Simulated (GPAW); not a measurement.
Wanted: an ASE script for a GPAW 26.7.0 run.

```
Task                : single point
Functional          : PBEsol
Potentials or basis : PAW data sets generated in the run's folder for this functional
Cutoff              : 450 eV
Basis               : pw
k mesh              : 3 × 3 × 3
Occupations         : fermi-dirac, width 0.05 eV
Spin                : collinear spin, ferromagnetic start
Starting moments    : [4.0, 4.0, 0.0, 0.0, 0.0, 0.0, 0.0, 0.0] μB
Maxiter             : 120
Convergence         : default
```

The system is CrCl3.

```xyz
8
Lattice="2.9981 1.7309 5.9617 -2.9981 1.7309 5.9617 0.0000 -3.4619 5.9617" Properties=species:S:1:pos:R:3 pbc="T T T"
Cr    0.0000    0.0000    5.9642
Cr    0.0000    0.0000   11.9210
Cl    1.9326    0.1176   10.5879
Cl    1.0681   -1.6149    7.2973
Cl   -1.9326   -0.1176    7.2973
Cl   -0.8645   -1.7325   10.5879
Cl    0.8645    1.7325    7.2973
Cl   -1.0681    1.6149   10.5879
```

The cell is a database's computed one.

The input as run:

run.py

```python
from ase import Atoms
from ase.dft.bandgap import bandgap
from ase.io import write
from ase.units import GPa
from gpaw import GPAW, PW, setup_paths

setup_paths.insert(0, '.')

atoms = Atoms(['Cr', 'Cr', 'Cl', 'Cl', 'Cl', 'Cl', 'Cl', 'Cl'],
              cell=[[2.9980550308, 1.7309278791, 5.9617363935],
                    [-2.9980550308, 1.7309278791, 5.9617363935],
                    [0.0, -3.4618557582, 5.9617363935]],
              scaled_positions=[[0.33346941, 0.33346941, 0.33346941],
                                [0.66653059, 0.66653059, 0.66653059],
                                [0.92562468, 0.2810078, 0.56934592],
                                [0.43065408, 0.07437532, 0.7189922],
                                [0.07437532, 0.7189922, 0.43065408],
                                [0.2810078, 0.56934592, 0.92562468],
                                [0.7189922, 0.43065408, 0.07437532],
                                [0.56934592, 0.92562468, 0.2810078]],
              pbc=True)
atoms.set_initial_magnetic_moments([4.0, 4.0, 0.0, 0.0, 0.0, 0.0, 0.0, 0.0])

calc = GPAW(mode=PW(450),
            xc='PBEsol',
            kpts={'size': (3, 3, 3), 'gamma': True},
            occupations={'name': 'fermi-dirac', 'width': 0.05},
            nbands=49,
            maxiter=120,
            txt='gpaw.txt')
atoms.calc = calc
energy = atoms.get_potential_energy()
forces = atoms.get_forces()
stress = atoms.get_stress()
calc.write('gs.gpw')
write('result.traj', atoms)
print(f'Energy: {energy:.6f} eV')
print('Forces (eV/A):')
print(forces.round(4))
print('Stress (GPa):', (stress / GPa).round(3))
print('Moments:', calc.get_magnetic_moments().round(3))
print('Fermi level:', round(calc.get_fermi_level(), 4), 'eV')
print(f'Gap: {bandgap(calc)[0]:.4f} eV, direct: {bandgap(calc, direct=True)[0]:.4f} eV')
```

Potentials or basis: PAW data sets generated in the run's folder for this functional, pw.

Command:

```bash
$ gpaw-setup -f PBEsol Cl Cr
$ OMP_NUM_THREADS=1 python run.py
```

It gave:

```json
{
  "Pressure": "-1.9 GPa",
  "Largest force": "0.252 eV/Å",
  "Band gap on the k mesh": "1.63 eV, indirect (least direct gap 1.64 eV)",
  "Net moment": "6.00 μB per cell",
  "Site moments": "Cr +2.75; Cl -0.01 μB"
}
```

Caveat: the k mesh is coarse; the cutoff is short for stress and forces, so pressures can be off by a GPa or more; an odd mesh through Γ misses points on the zone boundary, where band edges often lie; only a ferromagnetic start was run, and an antiferromagnetic order may lie lower in energy.

Wall time 39 s on 1 thread of AMD EPYC 9R45 96-Core Processor (Zen 5) (shared host), peak memory 0.29 GiB.
